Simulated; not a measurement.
# GaAs: a line through an energy map

How does the energy of GaAs (F-43m, No. 216; 2 atoms in the cell) vary with length along [111] over the lengths across it, at volume per atom = 22.65 Å³?

Program: an electronic-structure code. Level of theory: DFT PBEsol, scalar-relativistic, plane waves, PAW. These are calculated values, not measurements.

17 further runs of the same task are left out: 17 set aside as unsound or not needed.

## 1. The system as given

The structure is cubic, space group F-43m (No. 216). Conventional cell: a = 5.659 Å, b = 5.659 Å, c = 5.659 Å, α = 90.00°, β = 90.00°, γ = 90.00°. Ga (site symmetry -43m) is surrounded by 4 As at 2.45 Å. As (site symmetry -43m) has 4 Ga at 2.45 Å as nearest neighbours.

As a file:

```
CELL_PARAMETERS angstrom
0.00000 2.82931 2.82931
2.82931 0.00000 2.82931
2.82931 2.82931 0.00000
ATOMIC_POSITIONS crystal
Ga 0.00000 0.00000 0.00000
As 0.75000 0.75000 0.75000
```

This cell was relaxed beforehand with the same method: volume 22.65 Å³/atom, gap on the mesh 0.43 eV.

## 2. Plan of the line

The energy is mapped over volume and the cell's shape.

The axes are (1) volume per atom: 7 values from 19.02 to 26.27 Å³; (2) length along [111] over the lengths across it, relative to the cubic cell: 7 values from 0.886 to 1.128.

Nothing else is relaxed (fractional coordinates fixed). Energies count from the relaxed crystal. Points are written as (first, second).

## 3. Grid point (22.65 Å³, 0.886)

Input file input.yaml:

```yaml
crystal:
  lattice:
    - [0.0, 2.9453494483, 2.9453494483]
    - [2.9453494483, 0.0, 2.9453494483]
    - [2.7222883167, 2.7222883167, 0.2230611316]
  atoms:
    - { symbol: Ga, position: [0.0, 0.0, 0.0] }
    - { symbol: As, position: [0.75, 0.75, 0.75] }
basis:
  ecutwfc: 420
kpoints:
  mp_grid: { grid: [12, 12, 12] }
hamiltonian:
  xc: pbesol
  pseudopotentials: { kind: paw, paw: { folder: soft_1 } }
scf:
  occupations: { method: gaussian, width: 0.05 }
output:
  forces: true
  stress: true
  eigenvalues: true
```

Command:

```console
dft run input.yaml --threads 1 --pin off --max-ram 2048MiB --backend cpu --events-out ev --progress --plain --runs-dir out
```

Output, cut to the lines that bear on the results:

```text
Warning: <dir> the record states the generating functional pbe (its physics header spells it `PBE`), which answers neither for hamiltonian.xc's functional nor for the pbesol family's — results may be inconsistent (PPs are generated against a specific XC)
[...]
Warning: RAYON_NUM_THREADS=1 ignored (pool sized by the plan → 1); use --threads N
[...]
Pseudopotentials: kind: paw
Pseudopotential: Ga, paw, valence charge 13, recommended cutoff 420 eV (normal), <dir>
Pseudopotential: As, paw, valence charge 15, recommended cutoff 420 eV (normal), <dir>
Functional definition: PBEsol
[...]
Crystal: 2 atoms, lattice volume = 45.297 Å³
Basis set: ecut = 420 eV, 893 PW (Γ), exchange–correlation on 60×60×54 points (8 copies of the dense FFT grid, shifted against one another)
Bands: 18, of which v1, the nominal top of the filled ones, is band 14 counted from 1 (13 counted from 0)
Symmetry: 6 space group operations
Space group: R3m (ITA 160), of the structure as read, at distance tolerance 3.6e-5 Å
k-points: 189 of 1728 (time reversal used)
[...]
SCF iter   1: F=—  HF=-8556.765117 eV  |F-HF|=—  |Δ(HF+E_count)|=         —  Δρ=4.26e-2  dr2=4.90e-1  ethr=3.10e-3  ⟨swp⟩=5.9  Hψ=16998  notcnv=0
[...]
SCF iter   7: F=-8556.639570 eV  HF=-8556.639570 eV  |F-HF|=3.36e-9  |Δ(HF+E_count)|=   5.59e-7  Δρ=1.37e-5  dr2=4.61e-8  ethr=3.57e-10  ⟨swp⟩=3.2  Hψ=16017  notcnv=0
[...]
SCF converged after 7 iterations
Free energy (F): -8556.639570 eV
[...]
E sigma→0 (E₀):  -8556.639569 eV
Entropy (-TS):   -0.000002 eV (-0.001 meV/atom)
Fermi energy:    7.786121 eV
[...]
--- Forces (eV/Å), atoms counted from 1 ---
  atom   1  Ga    -0.91186420    -0.91186420     0.91186420
  atom   2  As     0.91188565     0.91188565    -0.91188565
[...]
--- Stress (GPa, compression-positive) ---
        1.955887       7.167752      -7.167752
        7.167752       1.955887      -7.167752
       -7.167752      -7.167752       1.955887
  P = ⅓ Tr σ = 1.9559 GPa (19.559 kbar)
--- Band table (eV; the first three rows and the last of 189) ---
  k-point 0: bands = ["-27.4181", "-27.4134", "-27.4134", "-27.4036", "-27.4036", "-7.1113", "-7.0527", "-7.0527", "-6.9807", "-6.9807", "-5.0108", "7.6354", "7.6871", "7.6871", "8.0951", "10.9252", "10.9252", "13.0620"]
[...]
```

Wall time 9.8 s (1 thread of AMD EPYC 7R43 (Zen 3), shared host); peak memory 0.49 GiB.

Energy on the map's scale: 116 meV/atom.

## 4. Point (22.65 Å³, 0.923)

input.yaml: that of step 3 with these lines changed.

```diff
@@ -2,5 +2,5 @@
   lattice:
-    - [0.0, 2.9453494483, 2.9453494483]
-    - [2.9453494483, 0.0, 2.9453494483]
-    - [2.7222883167, 2.7222883167, 0.2230611316]
+    - [0.0, 2.9061021951, 2.9061021951]
+    - [2.9061021951, 0.0, 2.9061021951]
+    - [2.7565348021, 2.7565348021, 0.149567393]
   atoms:
```

Command:

```console
dft run input.yaml --threads 1 --pin off --max-ram 2048MiB --backend cpu --events-out ev --progress --plain --runs-dir out
```

Output, cut to the lines that bear on the results:

```text
Warning: <dir> the record states the generating functional pbe (its physics header spells it `PBE`), which answers neither for hamiltonian.xc's functional nor for the pbesol family's — results may be inconsistent (PPs are generated against a specific XC)
[...]
Warning: RAYON_NUM_THREADS=1 ignored (pool sized by the plan → 1); use --threads N
[...]
[... 4 set-up lines as earlier in the session ...]
[...]
Crystal: 2 atoms, lattice volume = 45.297 Å³
Basis set: ecut = 420 eV, 887 PW (Γ), exchange–correlation on 60×60×54 points (8 copies of the dense FFT grid, shifted against one another)
Bands: 18, of which v1, the nominal top of the filled ones, is band 14 counted from 1 (13 counted from 0)
[... 2 set-up lines as earlier in the session ...]
k-points: 189 of 1728 (time reversal used)
[...]
SCF iter   1: F=—  HF=-8556.890636 eV  |F-HF|=—  |Δ(HF+E_count)|=         —  Δρ=4.28e-2  dr2=4.76e-1  ethr=3.10e-3  ⟨swp⟩=5.9  Hψ=16634  notcnv=0
[...]
SCF iter   7: F=-8556.771943 eV  HF=-8556.771943 eV  |F-HF|=9.68e-10  |Δ(HF+E_count)|=   2.28e-7  Δρ=1.19e-5  dr2=3.93e-8  ethr=3.57e-10  ⟨swp⟩=3.1  Hψ=15602  notcnv=0
[...]
SCF converged after 7 iterations
Free energy (F): -8556.771943 eV
[...]
E sigma→0 (E₀):  -8556.771943 eV
Fermi energy:    7.930896 eV
[...]
--- Forces (eV/Å), atoms counted from 1 ---
  atom   1  Ga    -0.52715804    -0.52715804     0.52715804
  atom   2  As     0.52716319     0.52716319    -0.52716319
[...]
--- Stress (GPa, compression-positive) ---
        0.870688       4.512919      -4.512919
        4.512919       0.870688      -4.512919
       -4.512919      -4.512919       0.870688
  P = ⅓ Tr σ = 0.8707 GPa (8.707 kbar)
--- Band table (eV; the first three rows and the last of 189) ---
  k-point 0: bands = ["-27.4177", "-27.4166", "-27.4166", "-27.4064", "-27.4064", "-7.0621", "-7.0315", "-7.0315", "-6.9584", "-6.9584", "-4.9927", "7.6998", "7.6998", "7.7409", "8.1401", "11.0957", "11.0957", "12.4380"]
[...]
```

Wall time 10 s (1 thread of AMD EPYC 7R43 (Zen 3), shared host); peak memory 0.5 GiB.

Energy on the map's scale: 49 meV/atom.

## 5. Grid point (22.65 Å³, 1.041)

input.yaml: that of step 4 with these lines changed.

```diff
@@ -2,5 +2,5 @@
   lattice:
-    - [0.0, 2.9061021951, 2.9061021951]
-    - [2.9061021951, 0.0, 2.9061021951]
-    - [2.7565348021, 2.7565348021, 0.149567393]
+    - [0.0, 2.7916641401, 2.7916641401]
+    - [2.7916641401, 0.0, 2.7916641401]
+    - [2.8679696266, 2.8679696266, -0.0763054865]
   atoms:
```

Command:

```console
dft run input.yaml --threads 1 --pin off --max-ram 2048MiB --backend cpu --events-out ev --progress --plain --runs-dir out
```

Output, cut to the lines that bear on the results:

```text
Warning: <dir> the record states the generating functional pbe (its physics header spells it `PBE`), which answers neither for hamiltonian.xc's functional nor for the pbesol family's — results may be inconsistent (PPs are generated against a specific XC)
[...]
Warning: RAYON_NUM_THREADS=1 ignored (pool sized by the plan → 1); use --threads N
[...]
[... 4 set-up lines as earlier in the session ...]
[...]
Crystal: 2 atoms, lattice volume = 45.297 Å³
Basis set: ecut = 420 eV, 893 PW (Γ), exchange–correlation on 54×54×60 points (8 copies of the dense FFT grid, shifted against one another)
Bands: 18, of which v1, the nominal top of the filled ones, is band 14 counted from 1 (13 counted from 0)
[... 2 set-up lines as earlier in the session ...]
k-points: 189 of 1728 (time reversal used)
[...]
SCF iter   1: F=—  HF=-8556.962902 eV  |F-HF|=—  |Δ(HF+E_count)|=         —  Δρ=4.28e-2  dr2=4.66e-1  ethr=3.10e-3  ⟨swp⟩=5.8  Hψ=16411  notcnv=0
[...]
SCF iter   7: F=-8556.848624 eV  HF=-8556.848624 eV  |F-HF|=1.35e-8  |Δ(HF+E_count)|=   1.15e-7  Δρ=1.15e-5  dr2=3.15e-8  ethr=3.57e-10  ⟨swp⟩=3.1  Hψ=15535  notcnv=0
[...]
SCF converged after 7 iterations
Free energy (F): -8556.848624 eV
[...]
E sigma→0 (E₀):  -8556.848624 eV
Fermi energy:    7.984444 eV
[...]
--- Forces (eV/Å), atoms counted from 1 ---
  atom   1  Ga     0.16362546     0.16362546    -0.16362546
  atom   2  As    -0.16363378    -0.16363378     0.16363378
[...]
--- Stress (GPa, compression-positive) ---
        0.231903      -1.905558       1.905558
       -1.905558       0.231903       1.905558
        1.905558       1.905558       0.231903
  P = ⅓ Tr σ = 0.2319 GPa (2.319 kbar)
--- Band table (eV; the first three rows and the last of 189) ---
  k-point 0: bands = ["-27.4193", "-27.4183", "-27.4183", "-27.4085", "-27.4085", "-7.0259", "-7.0259", "-7.0211", "-6.9450", "-6.9450", "-4.9812", "7.6307", "7.8021", "7.8021", "8.1622", "11.1534", "11.6481", "11.6481"]
[...]
```

Wall time 9.2 s (1 thread of AMD EPYC 7R43 (Zen 3), shared host); peak memory 0.49 GiB.

On the map this point reads 11 meV/atom.

## 6. The run at (22.65 Å³, 1.084)

input.yaml: that of step 5 with these lines changed.

```diff
@@ -2,5 +2,5 @@
   lattice:
-    - [0.0, 2.7916641401, 2.7916641401]
-    - [2.7916641401, 0.0, 2.7916641401]
-    - [2.8679696266, 2.8679696266, -0.0763054865]
+    - [0.0, 2.7545059827, 2.7545059827]
+    - [2.7545059827, 0.0, 2.7545059827]
+    - [2.9082074166, 2.9082074166, -0.1537014338]
   atoms:
```

Command:

```console
dft run input.yaml --threads 1 --pin off --max-ram 2048MiB --backend cpu --events-out ev --progress --plain --runs-dir out
```

Output, cut to the lines that bear on the results:

```text
Warning: <dir> the record states the generating functional pbe (its physics header spells it `PBE`), which answers neither for hamiltonian.xc's functional nor for the pbesol family's — results may be inconsistent (PPs are generated against a specific XC)
[...]
Warning: RAYON_NUM_THREADS=1 ignored (pool sized by the plan → 1); use --threads N
[...]
[... 4 set-up lines as earlier in the session ...]
[...]
Crystal: 2 atoms, lattice volume = 45.297 Å³
Basis set: ecut = 420 eV, 899 PW (Γ), exchange–correlation on 54×54×60 points (8 copies of the dense FFT grid, shifted against one another)
Bands: 18, of which v1, the nominal top of the filled ones, is band 14 counted from 1 (13 counted from 0)
[... 2 set-up lines as earlier in the session ...]
k-points: 189 of 1728 (time reversal used)
[...]
SCF iter   1: F=—  HF=-8556.905333 eV  |F-HF|=—  |Δ(HF+E_count)|=         —  Δρ=4.27e-2  dr2=4.76e-1  ethr=3.10e-3  ⟨swp⟩=5.9  Hψ=16669  notcnv=0
[...]
SCF iter   7: F=-8556.785613 eV  HF=-8556.785613 eV  |F-HF|=7.75e-10  |Δ(HF+E_count)|=   3.89e-7  Δρ=1.24e-5  dr2=4.03e-8  ethr=3.57e-10  ⟨swp⟩=3.6  Hψ=15921  notcnv=0
[...]
SCF converged after 7 iterations
Free energy (F): -8556.785613 eV
[...]
E sigma→0 (E₀):  -8556.785613 eV
Entropy (-TS):   -0.000000 eV (-0.000 meV/atom)
Fermi energy:    7.981551 eV
[...]
--- Forces (eV/Å), atoms counted from 1 ---
  atom   1  Ga     0.27362529     0.27362529    -0.27362529
  atom   2  As    -0.27361795    -0.27361795     0.27361795
[...]
--- Stress (GPa, compression-positive) ---
        0.783957      -3.606285       3.606285
       -3.606285       0.783957       3.606285
        3.606285       3.606285       0.783957
  P = ⅓ Tr σ = 0.7840 GPa (7.840 kbar)
--- Band table (eV; the first three rows and the last of 189) ---
  k-point 0: bands = ["-27.4169", "-27.4146", "-27.4146", "-27.4030", "-27.4030", "-7.0373", "-7.0373", "-7.0329", "-6.9545", "-6.9545", "-4.9952", "7.4176", "7.8620", "7.8620", "8.0942", "10.9970", "11.8443", "11.8443"]
[...]
```

Wall time 9 s (1 thread of AMD EPYC 7R43 (Zen 3), shared host); peak memory 0.49 GiB.

On the map this point reads 43 meV/atom.

## 7. Point (22.65 Å³, 1.128)

input.yaml: that of step 6 with these lines changed.

```diff
@@ -2,5 +2,5 @@
   lattice:
-    - [0.0, 2.7545059827, 2.7545059827]
-    - [2.7545059827, 0.0, 2.7545059827]
-    - [2.9082074166, 2.9082074166, -0.1537014338]
+    - [0.0, 2.7178034524, 2.7178034524]
+    - [2.7178034524, 0.0, 2.7178034524]
+    - [2.9500850541, 2.9500850541, -0.2322816017]
   atoms:
```

Command:

```console
dft run input.yaml --threads 1 --pin off --max-ram 2048MiB --backend cpu --events-out ev --progress --plain --runs-dir out
```

Output, cut to the lines that bear on the results:

```text
Warning: <dir> the record states the generating functional pbe (its physics header spells it `PBE`), which answers neither for hamiltonian.xc's functional nor for the pbesol family's — results may be inconsistent (PPs are generated against a specific XC)
[...]
Warning: RAYON_NUM_THREADS=1 ignored (pool sized by the plan → 1); use --threads N
[...]
[... 4 set-up lines as earlier in the session ...]
[...]
Crystal: 2 atoms, lattice volume = 45.297 Å³
Basis set: ecut = 420 eV, 887 PW (Γ), exchange–correlation on 54×54×60 points (8 copies of the dense FFT grid, shifted against one another)
Bands: 18, of which v1, the nominal top of the filled ones, is band 14 counted from 1 (13 counted from 0)
[... 2 set-up lines as earlier in the session ...]
k-points: 189 of 1728 (time reversal used)
[...]
SCF iter   1: F=—  HF=-8556.815588 eV  |F-HF|=—  |Δ(HF+E_count)|=         —  Δρ=4.27e-2  dr2=4.97e-1  ethr=3.10e-3  ⟨swp⟩=5.9  Hψ=16764  notcnv=0
[...]
SCF iter   7: F=-8556.685981 eV  HF=-8556.685981 eV  |F-HF|=1.64e-11  |Δ(HF+E_count)|=   4.18e-7  Δρ=1.42e-5  dr2=5.04e-8  ethr=3.57e-10  ⟨swp⟩=4.0  Hψ=16566  notcnv=0
[...]
SCF converged after 7 iterations
Free energy (F): -8556.685981 eV
[...]
E sigma→0 (E₀):  -8556.685962 eV
Entropy (-TS):   -0.000039 eV (-0.019 meV/atom)
Fermi energy:    7.968663 eV
[...]
--- Forces (eV/Å), atoms counted from 1 ---
  atom   1  Ga     0.34039512     0.34039512    -0.34039512
  atom   2  As    -0.34038234    -0.34038234     0.34038234
[...]
--- Stress (GPa, compression-positive) ---
        1.668086      -5.118773       5.118773
       -5.118773       1.668086       5.118773
        5.118773       5.118773       1.668086
  P = ⅓ Tr σ = 1.6681 GPa (16.681 kbar)
--- Band table (eV; the first three rows and the last of 189) ---
  k-point 0: bands = ["-27.4116", "-27.4081", "-27.4081", "-27.3930", "-27.3930", "-7.0522", "-7.0522", "-7.0518", "-6.9678", "-6.9678", "-5.0191", "7.1284", "7.9369", "7.9369", "7.9795", "10.9805", "12.0464", "12.0464"]
[...]
```

Wall time 9.1 s (1 thread of AMD EPYC 7R43 (Zen 3), shared host); peak memory 0.5 GiB.

That is 92 meV/atom from the zero.

## 8. Changing settings: occupations.method methfessel_paxton

input.yaml: that of step 7 with these lines changed.

```diff
@@ -16,6 +16,6 @@
 scf:
-  occupations: { method: gaussian, width: 0.05 }
+  occupations: { method: methfessel_paxton, width: 0.05 }
 output:
   forces: true
+  eigenvalues: true
   stress: true
-  eigenvalues: true
```

Command:

```console
dft run input.yaml --threads 1 --pin off --max-ram 2048MiB --backend cpu --events-out ev --progress --plain --runs-dir out
```

Output, cut to the lines that bear on the results:

```text
Warning: <dir> the record states the generating functional pbe (its physics header spells it `PBE`), which answers neither for hamiltonian.xc's functional nor for the pbesol family's — results may be inconsistent (PPs are generated against a specific XC)
[...]
Warning: RAYON_NUM_THREADS=1 ignored (pool sized by the plan → 1); use --threads N
[...]
[... 4 set-up lines as earlier in the session ...]
[...]
Crystal: 2 atoms, lattice volume = 45.297 Å³
Basis set: ecut = 420 eV, 887 PW (Γ), exchange–correlation on 54×54×60 points (8 copies of the dense FFT grid, shifted against one another)
Bands: 18, of which v1, the nominal top of the filled ones, is band 14 counted from 1 (13 counted from 0)
[... 2 set-up lines as earlier in the session ...]
k-points: 189 of 1728 (time reversal used)
[...]
Free energy (F): -8556.685961 eV
[...]
E sigma→0 (E₀):  -8556.685960 eV
Entropy (-TS):   -0.000005 eV (-0.003 meV/atom)
Fermi energy:    7.961522 eV
Step filling:    the computed levels leave a gap of 0.0423 eV = 0.8 smearing widths at the electron count; against every level under it full and every level over it empty, smearing changes F+E_penalty+E_count by +1.06e-3 meV and its σ→0 estimate by +2.42e-3 meV
[...]
--- Forces (eV/Å), atoms counted from 1 ---
  atom   1  Ga     0.33988761     0.33988761    -0.33988761
  atom   2  As    -0.33987423    -0.33987423     0.33987423
[...]
--- Stress (GPa, compression-positive) ---
        1.666140      -5.120606       5.120606
       -5.120606       1.666140       5.120606
        5.120606       5.120606       1.666140
  P = ⅓ Tr σ = 1.6661 GPa (16.661 kbar)
--- Band table (eV; the first three rows and the last of 189) ---
  k-point 0: bands = ["-27.4115", "-27.4080", "-27.4080", "-27.3929", "-27.3929", "-7.0523", "-7.0523", "-7.0519", "-6.9678", "-6.9678", "-5.0190", "7.1284", "7.9371", "7.9371", "7.9794", "10.9806", "12.0464", "12.0464"]
[...]
```

Wall time 9.6 s (1 thread of AMD EPYC 7R43 (Zen 3), shared host); peak memory 0.49 GiB.

```csv
run,ending,energy change,pressure (GPa),gap (eV),force (eV/Å),cycles,time
step 7,converged,0,1.7,0.04,0.59,7,9.1 s
variant,converged,0.0 meV/atom (σ→0),1.7,0.04,0.59,7,9.6 s
```

Changing the smearing hardly moves the energy: 0.0 meV/atom.

## 9. What came out

```
length along [111] over the lengths across it, relative to the cubic cell  step  energy (meV/atom)  slope (meV/atom per unit)  pressure (GPa)  band gap on the k-mesh (eV)  largest force on an atom (eV/Å)
                                                                    0.886     3                116                      −2286            1.96                         0.19                             1.58
                                                                    0.923     4                 49                      −1383            0.87                         0.38                             0.91
                                                                    0.961     –                 12                       −628            0.24                         0.38                             0.39
                                                                    1.000     –                  0                          0            0.04                         0.43                             0.00
                                                                    1.041     5                 11                        518            0.23                         0.36                             0.28
                                                                    1.084     6                 43                        941            0.78                         0.23                             0.47
                                                                    1.128     7                 92                       1283            1.67                         0.04                             0.59
```

Energies count from the relaxed crystal. Rows without a step come from runs not printed here or follow by symmetry. Slopes come from the forces (and the stress, where the cell changes), not from differences of energies.

```csv
run,outcome
"step 8, run with occupations.method methfessel_paxton (against step 7)",0.0 meV/atom
```

In words: Along the line the energy is lowest at 1.000, 0 meV/atom from the zero. Energies and slopes round the minimum, fitted together, put the minimum at 1.0000, with a curvature of about 14000 meV/atom per (unit)². The highest point computed, at 0.886, lies 116 meV/atom above the lowest. This is one cut through a surface in two coordinates; it holds the lowest point sampled, which need not be a minimum. A rigid map gives upper bounds: relaxing the other coordinates can only lower a point. The gap on the mesh closes on part of the grid.

These are semilocal Kohn-Sham gaps, which aren't the measured quantity. Such gaps usually fall short of the measured ones.
